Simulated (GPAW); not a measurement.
Crystal: TiSeS.

```
Se Ti S
1.0
     3.48827    0.00000    0.00000
    -1.74413    3.02093    0.00000
     0.00000    0.00000    6.18189
Se Ti S
1 1 1
Direct
  0.66667 0.33333 0.24321
  0.33333 0.66667 0.98598
  0.00000 0.00000 0.77081
```

The cell comes from a database or a generator and needn't be the stable form of this composition.

| Property | Result |
| --- | --- |
| Program | GPAW 26.7.0 |
| Task | relaxation of cell and atoms |
| Functional | PBEsol |
| Potentials or basis | PAW data sets generated in the run's folder for this functional |
| Cutoff | 600 eV |
| Basis | pw |
| k mesh | 6 × 6 × 3 |
| Occupations | fermi-dirac, width 0.05 eV |
| Spin | no spin polarisation |

At the start: pressure -2.7 GPa; volume 21.71 Å³/atom.

Task: How do energy, volume and symmetry change on relaxing?

Result: Over 11 steps the energy falls by 15.1 meV/atom and the volume is 19.62 Å³/atom (-9.6 %); space group P3m1 (No. 156, to 0.05 Å).

The path:
| step | energy change (eV) | largest force (eV/Å) | pressure (GPa) | volume (Å³) |
| --- | --- | --- | --- | --- |
| 1 | 0.0000 | 0.1645 | -2.75 | 65.14 |
| 2 | -0.0070 | 0.1371 | -2.35 | 64.80 |
| 3 | -0.0279 | 0.4009 | 0.31 | 62.54 |
| 4 | -0.0309 | 0.3463 | 0.26 | 62.39 |
| 5 | -0.0379 | 0.0358 | -0.18 | 61.70 |
| 6 | -0.0381 | 0.0380 | -0.20 | 61.71 |
| 7 | -0.0410 | 0.0749 | -0.38 | 61.49 |
| 8 | -0.0436 | 0.1086 | -0.47 | 60.68 |
| 9 | -0.0444 | 0.0939 | -0.32 | 59.40 |
| 10 | -0.0451 | 0.0578 | -0.16 | 59.00 |
| 11 | -0.0454 | 0.0171 | -0.05 | 58.87 |

Final structure:
```
CELL_PARAMETERS angstrom
3.40176 0.00000 0.00000
-1.70088 2.94601 0.00000
0.00000 0.00000 5.87391
ATOMIC_POSITIONS crystal
Se 0.66667 0.33333 0.26212
Ti 0.33333 0.66667 0.98470
S 0.00000 0.00000 0.75319
```

Caveat: the real-space grid changes only in steps as the cell moves; this functional lacks dispersion, which binds the layers, so the pressure and a relaxed spacing across them are unreliable.

Time and hardware: the PBEsol cell relaxation behind this (3 atoms in its input) needed 2.5 min of wall time on one thread of Arm Neoverse V2. The host was shared with other jobs.
